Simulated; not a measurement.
## AlClO: computed properties

Method: DFT PBE+D3(BJ), scalar-relativistic, plane waves, PAW.

Settings: cutoff 420 eV, Γ-centred mesh 8×6×4 on the computed 6-atom cell, Gaussian smearing of 0.02 eV; no spin polarisation.

The structure is relaxed at this level of theory with its symmetry kept. Whether it is the stable form of this composition wasn't checked.

Space group Pmmn:1 (No. 59). a = 3.152 Å, b = 3.636 Å, c = 7.855 Å, α = 90.00°, β = 90.00°, γ = 90.00°
```csv
atom,site,symmetry,x,y,z
Al,2b,mm2,0.0000,0.5000,0.1057
Cl,2a,mm2,0.5000,0.5000,0.3193
O,2a,mm2,0.5000,0.5000,0.9500
```

(1) Kohn–Sham band gap?

(2) Löwdin character of the top 1 eV of the valence band?

(3) Löwdin character of the lowest 1 eV of the conduction band?

(4) Electron masses at the edge by Cartesian direction of the standard setting (m_e; degenerate bands sorted by energy; no spin-orbit coupling)?

(5) Hole masses at the edge by Cartesian direction of the standard setting (m_e; degenerate bands sorted by energy; no spin-orbit coupling)?

(6) Electronic dielectric constant xx, yy, zz of the standard setting (independent particles)?

(7) Bader charges (e)?

Answers

(1) 5.74 eV, indirect from (0.427, 0.000, -0.500) to Γ.

(2) Cl 3p 73 %, O 2p 24 %.

(3) Al 3s 47 %, O 2s 17 %, Cl 3p 13 %, Al 3p 10 %, Cl 3s 7 %.

(4) x: 0.33; y: 0.45; z: 0.41.

(5) x: 2.7; y: 0.86; z: 8.4.

(6) 3.6, 3.1, 3.4.

(7) Al (2 in the cell) 2.51, Cl (2 in the cell) -0.81, O (2 in the cell) -1.70.

Time and hardware: 11 of the runs behind this (inputs of 6 atoms) needed 8.5 s to 2.3 min of wall time each (median 43 s), on 1 to 2 threads of Arm Neoverse V1 or Intel Xeon Platinum 8488C (Sapphire Rapids). Of these: PBE+D3(BJ) cell relaxation, 11 s on 2 threads; PBE+D3(BJ) single point, 81 s on one thread. The times give a sense of scale, and aren't a controlled comparison. The hosts were shared, so the times are rough. The program was a development build.
